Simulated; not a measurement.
# What is wrong with this input? (TiPt)

Intended: TiPt, PBE, plane waves and PAW. The input:

```yaml
crystal:
  lattice:
    - [3.192, 0.0, 0.0]
    - [0.0, 3.192, 0.0]
    - [0.0, 0.0, 3.192]
  atoms:
    - { symbol: Ti, position: [0.5, 0.5, 0.5] }
    - { symbol: Pt, position: [0.0, 0.0, 0.0] }
basis:
  ecutwfc: 420
kpoints:
  mp_grid: { grid: [14, 14, 14] }
hamiltonian:
  xc: pbe
scf:
  occupations: { method: gaussian, width: 0.1 }
output:
  forces: true
  stress: true
  eigenvalues: true
magnetization:
  spin_orbit: true
```

The program printed:

```text
Error: inconsistent input (magnetization.spin_orbit, magnetization.noncollinear): true requires noncollinear: true — spin–orbit coupling acts on 2-spinor wavefunctions; set both flags
```

Task: What is the cause?
A. Plain mixing at a large step in a long cell
B. A cutoff far under the potentials' need
C. A total moment locked at a wrong value
D. A functional's name that the program doesn't know
E. Spin-orbit coupling without non-collinear spin

Result: E. The coupling acts on two-component spinors. The cure is the spin-orbit key removed, as no coupling was intended (to keep it, non-collinear spin must be switched on).

Fix:

```diff
-magnetization:
-  spin_orbit: true
```

Result of the mended run: a pressure of -2.13 GPa, no gap.